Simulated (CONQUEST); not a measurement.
The system is SiC (Moissanite 3C).

```
Si C
1.0
     3.08157    0.00000    0.00000
     0.00000    3.08157    0.00000
     0.00000    0.00000    4.35800
Si C
2 2
Direct
  0.00000 0.00000 0.00000
  0.50000 0.50000 0.50000
  0.00000 0.50000 0.25000
  0.50000 0.00000 0.75000
```

* Program: CONQUEST 1.3
* Task: single point
* Functional: PBE
* Potentials or basis: PseudoDojo NC PBE, SZP, grid cutoff 120 Ha
* k mesh: 9 × 9 × 6
* Occupations: fermi-dirac, width 0.05 eV
* Spin: no spin polarisation

On this cell: pressure 12.4 GPa; largest force zero by symmetry; band gap on the k mesh 1.47 eV.

The same run follows on a disturbed copy (atoms moved at random, drawn with an rms of 0.05 Å):

```
Si C
1.0
     3.08157    0.00000    0.00000
     0.00000    3.08157    0.00000
     0.00000    0.00000    4.35800
Si C
2 2
Direct
  0.49646 0.52373 0.49926
  0.99646 0.02373 0.99926
  0.00593 0.51903 0.26403
  0.50593 0.01903 0.76403
```

Problem. What changes?

Solution. The energy moves by +29.4 meV/atom; pressure 13.2 GPa; largest force 1.661 eV/Å; band gap on the k mesh 1.13 eV.

Forces on the atoms (eV/Å):
```
Si   0.800 -0.244  1.432
Si   0.800 -0.244  1.432
C   -0.804  0.242 -1.433
C   -0.804  0.242 -1.433
```

Caveats: the atomic basis is small; an odd mesh through Γ misses points on the zone boundary, where band edges often lie; the basis of atomic orbitals isn't converged, which shifts pressures, moduli and gaps; the run breaks the cell's symmetry a little (some runs); the box holds several primitive cells, so bands are folded and the points are those of the box's own zone (some runs).

Of two timed runs behind this (PBE single point), the shorter took 22 s of wall time and the longer 25 s, on one thread of AMD EPYC 9R45 (Zen 5). Launch command: `Conquest`. The hosts were shared with other jobs, which can slow a run.
